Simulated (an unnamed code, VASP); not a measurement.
# SnO2 (Cassiterite) in two plane-wave programs, part 2 of 2

Wanted: the spread between two codes on one cell, functional and k mesh. The cell is taken from a series of runs on this material, whose earlier steps may have relaxed, scaled, displaced or heated it; both programs get it as it stands.

VASP 6.6.1 and the unnamed code.

So far: The starting structure; the unnamed code: single point, PBEsol, spin-orbit coupling; VASP: single point, PBEsol, spin-orbit coupling.

**3. VASP: single point, PBEsol, spin-orbit coupling (continued)**

Level of this step: PBEsol, spin-orbit coupling; plane waves and PAW (Sn_d, O) (VASP).

Numbers of over 12 decimals in the logs are rounded to 6 here.

Parts of OUTCAR (step 3):

```text
ion  position               nearest neighbor table
   1  0.000  0.000  0.000-   4 2.05   6 2.05   4 2.05   6 2.05   5 2.06   3 2.06   2 3.71   2 3.71
                             2 3.71   2 3.71   2 3.71   2 3.71   2 3.71   2 3.71
   2  0.500  0.500  0.500-   3 2.05   5 2.05   3 2.05   5 2.05   4 2.06   6 2.06   1 3.71   1 3.71
                             1 3.71   1 3.71   1 3.71   1 3.71   1 3.71   1 3.71
   3  0.307  0.307  0.000-   2 2.05   2 2.05   1 2.06
   4  0.193  0.807  0.500-   1 2.05   1 2.05   2 2.06
   5  0.693  0.693  0.000-   2 2.05   2 2.05   1 2.06
   6  0.807  0.193  0.500-   1 2.05   1 2.05   2 2.06

  LATTYP: Found a simple tetragonal cell.
 ALAT       =     4.7380000000
 C/A-ratio  =     0.6725411566

 Subroutine GETGRP returns: Found 16 space group operations
 (whereof  8 operations were pure point group operations)

The static configuration has the point symmetry D_2h.
 The point group associated with its full space group is D_4h.

 Found     24 irreducible k-points:

   k-points           NKPTS =     24   k-points in BZ     NKDIM =     24   number of bands    NBANDS=     64

   dimension x,y,z NGX =    36 NGY =   36 NGZ =   24
   dimension x,y,z NGXF=    72 NGYF=   72 NGZF=   48

   ENCUT  =  520.0 eV  38.22 Ry    6.18 a.u.   8.81  8.81  5.92*2*pi/ulx,y,z

   NELECT =      52.0000    total number of electrons

 k-points in reciprocal lattice and weights: Automatic mesh
   0.00000000  0.00000000  0.00000000       0.006
   0.20000000  0.00000000  0.00000000       0.023
   0.40000000  0.00000000  0.00000000       0.023
   0.20000000  0.20000000  0.00000000       0.023
   0.40000000  0.20000000  0.00000000       0.046
   0.40000000  0.40000000  0.00000000       0.023
   0.00000000  0.00000000  0.14285714       0.011
   0.20000000  0.00000000  0.14285714       0.046
   0.40000000  0.00000000  0.14285714       0.046
[...]
0.40000000  0.20000000  0.42857143       0.091
   0.40000000  0.40000000  0.42857143       0.046

 average (electrostatic) potential at core
       1 -99.0947       2 -99.0947       3 -67.8249       4 -67.8249       5 -67.8249
       6 -67.8249

 E-fermi :   6.6051

 k-point     1 :       0.0000    0.0000    0.0000
  band No.  band energies     occupation
    ...
     48       5.2078      1.00000
     49       5.2332      1.00000
     50       5.2332      1.00000
     51       6.0151      1.00000
     52       6.0151      1.00000
     53       7.1952      0.00000
     54       7.1952      0.00000
     55      12.0461      0.00000
     56      12.0461      0.00000
     57      12.0775      0.00000
    ...

 k-point     2 :       0.2000    0.0000    0.0000
  band No.  band energies     occupation
    ...
     48       4.7982      1.00000
     49       5.2467      1.00000
     50       5.2467      1.00000
     51       5.8143      1.00000
     52       5.8143      1.00000
     53       8.1295      0.00000
     54       8.1295      0.00000
     55      11.7314      0.00000
     56      11.7314      0.00000
     57      12.3181      0.00000
    ...

 k-point     3 :       0.4000    0.0000    0.0000
  band No.  band energies     occupation
    ...
     48       4.8136      1.00000
     49       5.3119      1.00000
     50       5.3119      1.00000
     51       5.4590      1.00000
     52       5.4590      1.00000
     53       9.6596      0.00000
     54       9.6596      0.00000
     55      10.9765      0.00000
     56      10.9765      0.00000
     57      12.7657      0.00000
    ...

  Total        2.0458957      2.0458957      3.0592172     -0.0000000      0.0000000      0.0000000
  in kB       45.8236875     45.8236875     68.5199219     -0.0000000      0.0000000      0.0000000
  external PRESSURE =      53.3890990 kB  Pullay stress =       0.0000000 kB

  energy-cutoff  :      520.00
  volume of cell :       71.53
      direct lattice vectors                 reciprocal lattice vectors
     4.738000000  0.000000000  0.000000000     0.211059519  0.000000000  0.000000000
     0.000000000  4.738000000  0.000000000     0.000000000  0.211059519  0.000000000
     0.000000000  0.000000000  3.186500000     0.000000000  0.000000000  0.313823945

 POSITION                                       TOTAL-FORCE (eV/Angst)
 -----------------------------------------------------------------------------------
      0.00000      0.00000      0.00000        -0.000000      0.000000     -0.000000
      2.36900      2.36900      1.59325        -0.000000      0.000000     -0.000000
      1.45504      1.45504      0.00000        -0.160564     -0.160564     -0.000000
      0.91396      3.82404      1.59325         0.160564     -0.160564      0.000000
      3.28296      3.28296      0.00000         0.160564      0.160564     -0.000000
      3.82404      0.91396      1.59325        -0.160564      0.160564     -0.000000
 -----------------------------------------------------------------------------------
    total drift:                               -0.000000      0.000000      0.000000

  FREE ENERGIE OF THE ION-ELECTRON SYSTEM (eV)
  ---------------------------------------------------
  free  energy   TOTEN  =       -39.7104607378 eV

  energy  without entropy=      -39.7104607378  energy(sigma->0) =      -39.71046074

 Spin-Orbit-Coupling matrix elements
 Ion:    1  E_soc:     -0.0744692
 Ion:    2  E_soc:     -0.0744692
 Ion:    3  E_soc:     -0.0003524
 Ion:    4  E_soc:     -0.0003524
 Ion:    5  E_soc:     -0.0003524
 Ion:    6  E_soc:     -0.0003524

 total charge
# of ion       s       p       d       tot
------------------------------------------
    1        0.884   1.118  10.394  12.397
    2        0.884   1.118  10.394  12.397
    3        1.556   3.498   0.000   5.054
    4        1.556   3.498   0.000   5.054
    5        1.556   3.498   0.000   5.054
    6        1.556   3.498   0.000   5.054
--------------------------------------------------
tot          7.993  16.227  20.789  45.009

 magnetization (x)
# of ion       s       p       d       tot
------------------------------------------
    1        0.000   0.000   0.000   0.000
    2        0.000   0.000   0.000   0.000
    3        0.000   0.000   0.000   0.000
    4        0.000   0.000   0.000   0.000
    5        0.000   0.000   0.000   0.000
    6        0.000   0.000   0.000   0.000
--------------------------------------------------
tot          0.000   0.000   0.000   0.000

 magnetization (y)
# of ion       s       p       d       tot
------------------------------------------
    1        0.000   0.000   0.000   0.000
    2        0.000   0.000   0.000   0.000
    3        0.000   0.000   0.000   0.000
    4        0.000   0.000   0.000   0.000
    5        0.000   0.000   0.000   0.000
    6        0.000   0.000   0.000   0.000
--------------------------------------------------
tot          0.000   0.000   0.000   0.000

 magnetization (z)
# of ion       s       p       d       tot
------------------------------------------
    1        0.000   0.000   0.000   0.000
    2        0.000   0.000   0.000   0.000
    3        0.000   0.000   0.000   0.000
    4        0.000   0.000   0.000   0.000
    5        0.000   0.000   0.000   0.000
    6        0.000   0.000   0.000   0.000
--------------------------------------------------
tot          0.000   0.000   0.000   0.000

[... 3 further parts left out ...]
```

The run ends at a pressure of 5.34 GPa, with forces up to 0.23 eV/Å.

**4. Comparison**

Known differences besides the potentials themselves: spin-orbit coupling enters by fully relativistic files in the unnamed code and inside the spheres in VASP; fixed occupations in the unnamed code, narrow Gaussian smearing in VASP; the cutoff is 420 eV in the unnamed code and 520 eV in VASP; the unnamed code makes its cores anew for this functional, VASP keeps those of its PBE data sets. Total energies have different zeros and are not compared.

The two programs side by side:

| quantity | unnamed code | VASP | difference |
| --- | --- | --- | --- |
| gap on the k mesh (eV) | 1.187 | 1.180 | +0.007 |

A gap on the mesh is an upper bound, since the band edges may lie between its points.

**5. Outcome**

```yaml
difference_in_gap_on_the_k_mesh_single_point_pbesol_spin_orbit_coupling: 0.0073 eV
```

In words: The difference in gap on the k mesh is 0.0073 eV (single point, PBEsol, spin-orbit coupling), within the 0.08 eV picked in this series as the mark of a large difference. Such differences can come from data sets, numerical settings and the points named under the comparisons, not from the functional's error against experiment.

Wall times of the underlying runs (PBEsol, spin-orbit, SnO2, 6 atoms, k-mesh 5×5×7), on shared hosts:

| program | run | cutoff | dense mesh | hardware | wall time |
| --- | --- | --- | --- | --- | --- |
| VASP | SCF | 520 eV | – | 2 MPI ranks of AMD EPYC 9R45 (Zen 5) | not given |
| unnamed code | SCF, optical response and bands | 420 eV | 6×6×8 | 8 threads of Arm Neoverse V2 | 2.2 min |

[Lines on the potential files, build, host, timing and source positions are cut from VASP's logs without a mark.]

[Logs are printed without paths, hosts, clocks, repeated set-up lines and the standing remarks that a program may print on its own settings, such as how far it seeks lower states.]

[Hosts, paths, dates, database ids (printed as entryN), source tags and the programs' standing remarks are cut or masked in the printed files.]

[VASP runs that did not converge can be left out without a line of their own.]
